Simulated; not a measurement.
# Ga: LDA, GGA and meta-GGA on one cell, part 2 of 2

How much do pressure and electronic structure of Ga hang on the functional? The cell is held and solved under LDA, PBEsol, r²SCAN. Some runs scale the volume too.

Several functionals; a database cell (COD). The steps go on from the part before.

## (8) r²SCAN, LAPW

File input.yaml:

```yaml
crystal:
  lattice:
    - [-1.404, 1.404, 2.229]
    - [1.404, -1.404, 2.229]
    - [1.404, 1.404, -2.229]
  atoms:
    - { symbol: Ga, position: [0.0, 0.0, 0.0] }
kpoints:
  mp_grid: { grid: [14, 14, 16] }
  band_path:
    path:
      - [0.0, 0.0, 0.0]
      - [0.0, 0.0, 0.5]
      - [0.25, 0.25, 0.25]
      - [0.0, 0.5, 0.0]
      - [0.0, 0.0, 0.0]
      - [0.5, 0.5, -0.5]
      - [0.3491868475, 0.6508131525, -0.3491868475]
      - [-0.3491868475, 0.3491868475, 0.3491868475]
      - [0.0, 0.0, 0.0]
    npoints: 5
scf:
  occupations: { method: fermi_dirac, width: 0.05 }
hamiltonian:
  xc: r2scan
  pseudopotentials: { kind: all_electron, lapw: { basis_error: 0.00025 } }
output:
  forces: true
  stress: true
  eigenvalues: true
```

The program printed, shortened:

```text
Warning: crystal.symmetry: narrowed to the stabiliser of the k-point mesh — unitary ops 16 → 4; excluded 12 operations that carry a point of the 14×14×16 mesh (shift [0, 0, 0]) off the mesh (the run samples exactly the mesh kpoints.mp_grid names, as under crystal.symmetry.detect: false, [...]
LAPW: plane waves up to 8.383 Å⁻¹, error target 2.5e-4 eV per atom; small_component_spin mean_spin; Ga in spheres of 1.404 Å, 21 of its electrons in bands, Dirac shells []
[...]
Pseudopotentials: kind: all_electron
Pseudopotential: Ga, LAPW, valence charge 21, Koelling and Harmon's equation, gaussian nucleus
Functional definition: r2SCAN
[...]
Crystal: 1 atoms, lattice volume = 17.575 Å³
Basis set: ecut = 267.7673516677857 eV, 169 PW (Γ), FFT grids on a1+a3, a2+a3, a3, exchange–correlation at level 3
Bands: 15, of which v1, the nominal top of the filled ones, is band 11 counted from 1 (10 counted from 0)
Symmetry: 4 space group operations
k-points: 849 of 3136
[...]
SCF iter   1: F=—  HF=-52908.702341 eV  |F-HF|=—  |Δ(HF+E_count)|=         —  Δρ=9.23e-3  dr2=8.53e-3  dr2_τ=1.21e-3  ethr=4.04e-5  ⟨swp⟩=3.4  Hψ=89617  notcnv=0
[...]
the basis was enlarged: its passes take 2.1 MiB over the memory plan, 1 of 1 planned eigensolver slots
[...]
SCF iter   6: F=-52908.724672 eV  HF=-52908.724672 eV  |F-HF|=4.13e-8  |Δ(HF+E_count)|=   2.34e-6  Δρ=7.91e-6  dr2=1.01e-8  dr2_τ=1.16e-8  ethr=3.13e-9  ⟨swp⟩=3.0  Hψ=37665  notcnv=0
[...]
NSCF: frozen V_eff on 41 k-points
SCF converged after 6 iterations
Free energy (F): -52908.724672 eV
[...]
E sigma→0 (E₀):  -52908.723356 eV
Entropy (-TS):   -0.002633 eV (-2.633 meV/atom)
Fermi energy:    12.857274 eV
[...]
--- Forces (eV/Å), atoms counted from 1 ---
  atom   1  Ga    -0.00000000    -0.00000000     0.00000000
[...]
--- Stress (GPa, compression-positive) ---
        1.003011       0.190724       0.120642
        0.190724       1.003011       0.120642
        0.120642       0.120642       0.814335
  P = ⅓ Tr σ = 0.9401 GPa (9.401 kbar)
--- Band table (eV; the first three rows and the last of 849) ---
  k-point 0: bands = ["-135.6639", "-84.6973", "-84.6785", "-84.6773", "-2.7856", "-2.6485", "-2.6475", "-2.6246", "-2.4775", "0.5882", "26.6260", "26.6268", "26.7390", "29.7350", "30.1461"]
[...]
```

Wall time 58 s (1 thread, shared host).

Read from it: pressure 0.94 GPa; no gap.

## (9) r²SCAN, PAW

input.yaml: that of step 8 with these lines changed.

```diff
@@ -25,3 +25,3 @@
   xc: r2scan
-  pseudopotentials: { kind: all_electron, lapw: { basis_error: 0.00025 } }
+  pseudopotentials: { kind: paw }
 output:
@@ -30 +30,2 @@
   eigenvalues: true
+  efg: { contact_densities: true }
```

The program printed, shortened:

```text
Warning: crystal.symmetry: narrowed to the stabiliser of the k-point mesh — unitary ops 16 → 4; excluded 12 operations that carry a point of the 14×14×16 mesh (shift [0, 0, 0]) off the mesh (the run samples exactly the mesh kpoints.mp_grid names, as under crystal.symmetry.detect: false, [...]
Pseudopotentials: kind: paw
Pseudopotential: Ga, paw, valence charge 13, recommended cutoff 500 eV (meta_gga)
Functional definition: r2SCAN
[...]
Crystal: 1 atoms, lattice volume = 17.575 Å³
Basis set: ecut = 500 eV, 445 PW (Γ), exchange–correlation on 96×96×96 points (64 copies of the dense FFT grid, shifted against one another)
Bands: 11, of which v1, the nominal top of the filled ones, is band 7 counted from 1 (6 counted from 0)
Symmetry: 4 space group operations
k-points: 849 of 3136
[...]
SCF iter   1: F=—  HF=-3790.127412 eV  |F-HF|=—  |Δ(HF+E_count)|=         —  Δρ=1.13e-2  dr2=8.11e-3  dr2_τ=5.73e-4  ethr=1.77e-3  ⟨swp⟩=5.1  Hψ=56461  notcnv=0
[...]
SCF iter   6: F=-3790.132402 eV  HF=-3790.132402 eV  |F-HF|=7.61e-9  |Δ(HF+E_count)|=   1.12e-7  Δρ=5.19e-6  dr2=4.39e-9  dr2_τ=2.58e-11  ethr=4.06e-10  ⟨swp⟩=3.5  Hψ=36802  notcnv=0
[...]
NSCF: frozen V_eff on 41 k-points
SCF converged after 6 iterations
Free energy (F): -3790.132402 eV
[...]
E sigma→0 (E₀):  -3790.131090 eV
Entropy (-TS):   -0.002623 eV (-2.623 meV/atom)
Fermi energy:    10.657181 eV
[...]
--- Forces (eV/Å), atoms counted from 1 ---
  atom   1  Ga    -0.00000000    -0.00000000     0.00000000
[...]
--- Stress (GPa, compression-positive) ---
        0.997048       0.180608       0.120773
        0.180608       0.997048       0.120773
        0.120773       0.120773       0.793085
  P = ⅓ Tr σ = 0.9291 GPa (9.291 kbar)
--- PAW observables at the nuclei: V_zz in 10²¹ V/m², potentials from the cell's mean, atoms counted from 1 ---
  atom   1  Ga V_zz =    +2.418598   η = 0.1063   by run symmetry: allowed
            electrostatic potential = -4134.679262 V   contact ρ = 187272.113131 e/Å³
--- Band table (eV; the first three rows and the last of 849) ---
  k-point 0: bands = ["-5.0029", "-4.8664", "-4.8654", "-4.8428", "-4.6942", "-1.6096", "24.4172", "24.4179", "24.5260", "27.5458", "27.9638"]
[...]
```

Run time: 26 s. Hardware: 1 thread, shared host.

In short: pressure 0.93 GPa; no gap; Vzz Ga 2.4 (10²¹ V/m²).

## (10) r²SCAN, LAPW, volume × 1.04

File input.yaml:

```yaml
crystal:
  lattice:
    - [-1.422475803, 1.422475803, 2.2583323111]
    - [1.422475803, -1.422475803, 2.2583323111]
    - [1.422475803, 1.422475803, -2.2583323111]
  atoms:
    - { symbol: Ga, position: [0.0, 0.0, 0.0] }
kpoints:
  mp_grid: { grid: [14, 14, 16] }
scf:
  occupations: { method: fermi_dirac, width: 0.05 }
hamiltonian:
  xc: r2scan
  pseudopotentials: { kind: all_electron, lapw: { basis_error: 0.00025 } }
output:
  forces: true
  stress: true
  eigenvalues: true
```

The program printed, shortened:

```text
Warning: crystal.symmetry: narrowed to the stabiliser of the k-point mesh — unitary ops 16 → 4; excluded 12 operations that carry a point of the 14×14×16 mesh (shift [0, 0, 0]) off the mesh (the run samples exactly the mesh kpoints.mp_grid names, as under crystal.symmetry.detect: false, [...]
LAPW: plane waves up to 8.249 Å⁻¹, error target 2.5e-4 eV per atom; small_component_spin mean_spin; Ga in spheres of 1.422 Å, 21 of its electrons in bands, Dirac shells []
[...]
Pseudopotentials: kind: all_electron
Pseudopotential: Ga, LAPW, valence charge 21, Koelling and Harmon's equation, gaussian nucleus
Functional definition: r2SCAN
[...]
Crystal: 1 atoms, lattice volume = 18.278 Å³
Basis set: ecut = 259.2695414181028 eV, 169 PW (Γ), FFT grids on a1+a3, a2+a3, a3, exchange–correlation at level 3
Bands: 15, of which v1, the nominal top of the filled ones, is band 11 counted from 1 (10 counted from 0)
Symmetry: 4 space group operations
k-points: 849 of 3136
[...]
SCF iter   1: F=—  HF=-52908.701497 eV  |F-HF|=—  |Δ(HF+E_count)|=         —  Δρ=8.62e-3  dr2=7.93e-3  dr2_τ=7.65e-4  ethr=3.75e-5  ⟨swp⟩=3.4  Hψ=89647  notcnv=0
[...]
the basis was enlarged: its passes take 2.1 MiB over the memory plan, 1 of 1 planned eigensolver slots
[...]
SCF iter   7: F=-52908.723581 eV  HF=-52908.723581 eV  |F-HF|=1.12e-7  |Δ(HF+E_count)|=   9.95e-7  Δρ=1.75e-5  dr2=5.87e-8  dr2_τ=6.62e-11  ethr=1.99e-9  ⟨swp⟩=3.0  Hψ=37454  notcnv=0
[...]
SCF converged after 7 iterations
Free energy (F): -52908.723581 eV
[...]
E sigma→0 (E₀):  -52908.722299 eV
Entropy (-TS):   -0.002564 eV (-2.564 meV/atom)
Fermi energy:    12.199472 eV
[...]
--- Forces (eV/Å), atoms counted from 1 ---
  atom   1  Ga    -0.00000000    -0.00000000     0.00000000
[...]
--- Stress (GPa, compression-positive) ---
       -1.337010      -0.013485       0.107296
       -0.013485      -1.337010       0.107296
        0.107296       0.107296      -1.385065
  P = ⅓ Tr σ = -1.3530 GPa (-13.530 kbar)
--- Band table (eV; the first three rows and the last of 849) ---
  k-point 0: bands = ["-136.2761", "-85.3095", "-85.2910", "-85.2903", "-3.3757", "-3.2510", "-3.2504", "-3.2306", "-3.0951", "0.2749", "25.5120", "25.5125", "25.5841", "28.7320", "29.2927"]
[...]
```

Wall time 60 s (1 thread, shared host).

In short: pressure -1.35 GPa; no gap.

## (11) r²SCAN, PAW, volume × 1.04

input.yaml: that of step 10 with these lines changed.

```diff
@@ -13,3 +13,3 @@
   xc: r2scan
-  pseudopotentials: { kind: all_electron, lapw: { basis_error: 0.00025 } }
+  pseudopotentials: { kind: paw }
 output:
@@ -18 +18,2 @@
   eigenvalues: true
+  efg: { contact_densities: true }
```

The program printed, shortened:

```text
Warning: crystal.symmetry: narrowed to the stabiliser of the k-point mesh — unitary ops 16 → 4; excluded 12 operations that carry a point of the 14×14×16 mesh (shift [0, 0, 0]) off the mesh (the run samples exactly the mesh kpoints.mp_grid names, as under crystal.symmetry.detect: false, [...]
Pseudopotentials: kind: paw
Pseudopotential: Ga, paw, valence charge 13, recommended cutoff 500 eV (meta_gga)
Functional definition: r2SCAN
[...]
Crystal: 1 atoms, lattice volume = 18.278 Å³
Basis set: ecut = 500 eV, 461 PW (Γ), exchange–correlation on 96×96×96 points (64 copies of the dense FFT grid, shifted against one another)
Bands: 11, of which v1, the nominal top of the filled ones, is band 7 counted from 1 (6 counted from 0)
Symmetry: 4 space group operations
k-points: 849 of 3136
[...]
SCF iter   1: F=—  HF=-3790.126958 eV  |F-HF|=—  |Δ(HF+E_count)|=         —  Δρ=1.13e-2  dr2=8.20e-3  dr2_τ=4.37e-4  ethr=1.77e-3  ⟨swp⟩=5.1  Hψ=55653  notcnv=0
[...]
SCF iter   6: F=-3790.131265 eV  HF=-3790.131265 eV  |F-HF|=9.22e-9  |Δ(HF+E_count)|=   1.41e-7  Δρ=5.46e-6  dr2=5.28e-9  dr2_τ=2.98e-11  ethr=5.63e-10  ⟨swp⟩=3.6  Hψ=37477  notcnv=0
[...]
SCF converged after 6 iterations
Free energy (F): -3790.131265 eV
[...]
E sigma→0 (E₀):  -3790.129983 eV
Entropy (-TS):   -0.002564 eV (-2.564 meV/atom)
Fermi energy:    10.084215 eV
[...]
--- Forces (eV/Å), atoms counted from 1 ---
  atom   1  Ga     0.00000000     0.00000000     0.00000000
[...]
--- Stress (GPa, compression-positive) ---
       -1.346894      -0.017845       0.107435
       -0.017845      -1.346894       0.107435
        0.107435       0.107435      -1.398563
  P = ⅓ Tr σ = -1.3641 GPa (-13.641 kbar)
--- PAW observables at the nuclei: V_zz in 10²¹ V/m², potentials from the cell's mean, atoms counted from 1 ---
  atom   1  Ga V_zz =    +2.318344   η = 0.0460   by run symmetry: allowed
            electrostatic potential = -4134.054286 V   contact ρ = 187273.247976 e/Å³
--- Band table (eV; the first three rows and the last of 849) ---
  k-point 0: bands = ["-5.5087", "-5.3845", "-5.3839", "-5.3645", "-5.2276", "-1.8385", "23.3882", "23.3886", "23.4564", "26.6265", "27.1945"]
[...]
```

Run time: 21 s. Hardware: 1 thread, shared host.

Read from it: pressure -1.36 GPa; no gap; Vzz Ga 2.3 (10²¹ V/m²).

## (12) Functionals side by side

| run | pressure (GPa) | Vzz Ga (10²¹ V/m²) | SCF cycles, all passes |
| --- | --- | --- | --- |
| LDA, LAPW | -1.64 | – | 6 |
| LDA, PAW | -1.69 | 2.16 | 6 |
| PBEsol, LAPW | 0.47 | – | 7 |
| PBEsol, PAW | 0.43 | 2.12 | 6 |
| PBEsol, LAPW, volume × 0.96 | 3.31 | – | 6 |
| PBEsol, PAW, volume × 0.96 | 3.26 | 2.21 | 6 |
| r²SCAN, LAPW | 0.94 | – | 6 |
| r²SCAN, PAW | 0.93 | 2.42 | 6 |
| r²SCAN, LAPW, volume × 1.04 | -1.35 | – | 7 |
| r²SCAN, PAW, volume × 1.04 | -1.36 | 2.32 | 6 |

## (13) What came out

The summary covers parts 1 to 2.

```
                             quantity      value
                 pressure, LDA (LAPW)  -1.64 GPa
              pressure, PBEsol (LAPW)   0.47 GPa
              pressure, r²SCAN (LAPW)   0.94 GPa
pressure, PBEsol, LAPW, volume × 0.96   3.31 GPa
pressure, r²SCAN, LAPW, volume × 1.04  -1.35 GPa
```

In words: LAPW pressures run LDA (-1.6 GPa) < PBEsol (0.5 GPa) < r²SCAN (0.9 GPa); a lower pressure means a smaller equilibrium volume. A straight line through the two PBEsol volumes puts zero pressure near 17.69 Å³/atom. A straight line through the two r²SCAN volumes puts zero pressure near 17.86 Å³/atom. Over the pairs set side by side here (LDA, PBEsol, PBEsol, r²SCAN, r²SCAN), PAW stays within 0.04 GPa of LAPW. The k mesh doesn't keep the crystal's whole symmetry, which leaves small spurious terms.
